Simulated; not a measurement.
**BaMg2As2: stationary points along a deformation path**

Computed with DFT PBE, scalar-relativistic, plane waves, PAW. Settings: plane waves to 420 eV, k-mesh 9×9×4 (Γ-centred), Gaussian smearing 0.05 eV. Spin–orbit coupling is left out, which matters for the heavy elements here. No spin polarisation. Energies are free energies at this smearing, counted from the undisturbed cell; pressure is positive in compression.

The starting cell (as given, not relaxed at this level; it stands at 0.5 GPa, and it needn't be the usual structure):

```
CELL_PARAMETERS angstrom
4.49298 0.00000 0.00000
-2.24649 3.89104 0.00000
0.00000 0.00000 7.77006
ATOMIC_POSITIONS crystal
Ba 0.00000 0.00000 0.00000
Mg 0.66667 0.33333 0.37726
Mg 0.33333 0.66667 0.62274
As 0.66667 0.33333 0.72476
As 0.33333 0.66667 0.27524
```

At fixed volume and fractional coordinates, lengths along (0.000, 0.000, 1.000) are scaled against those across it; ρ is that ratio over its starting value. V = 27.168 Å³/atom. Δσ is the stress along the axis less the mean stress across it (compression positive).

| ρ | ΔE (meV/atom) | Δσ (GPa) | space group |
| --- | --- | --- | --- |
| 0.800 | 225.8 | 18.67 | P-3m1 |
| 0.850 | 117.2 | 13.09 | P-3m1 |
| 0.920 | 30.2 | 6.47 | P-3m1 |
| 0.960 | 7.2 | 3.12 | P-3m1 |
| 1.000 | 0.0 | 0.01 | P-3m1 |
| 1.050 | 10.1 | -3.64 | P-3m1 |
| 1.100 | 38.2 | -7.07 | P-3m1 |
| 1.200 | 139.0 | -13.38 | P-3m1 |
| 1.300 | 283.7 | -18.21 | P-3m1 |

How does the stress give the slope of the energy, and where is the energy stationary?

Along the path d ln(length) is 2/3 d ln ρ on the axis and −1/3 d ln ρ across it, so dE/d ln ρ = −(2/3) V Δσ: the energy falls with ρ where Δσ is positive. Δσ vanishes or changes sign at ρ = 1.000 (P-3m1), a minimum at 0.0 meV/atom. Pairs of stationary points between two samples would go unseen, and could change a minimum read from distant neighbours into a maximum.

Integrate that slope from ρ = 1 to 0.850 by the trapezoid rule.

With V/N in Å³ and 1 eV/Å³ = 160.2 GPa the slopes at ρ = 1.000, 0.960, 0.920, 0.850 are -1, -353, -731, -1480 meV/atom per unit of ln ρ. The steps add 7.2 + 23.1 + 87.5 = 117.8 meV/atom, against 117.2 from the energies; the trapezoid rule misses the curvature of the slope within each step.

Forces appear on the atoms along this scan, and letting them relax would lower the energy and soften the response. The gap closes along the scan, which can put kinks into the curve.

Cost: 9 of the runs behind this (PBE single point; inputs of 5 atoms) took 6.6 to 7.5 s of wall time each (median 7 s), on one thread (processor not recorded). The program was a development build.
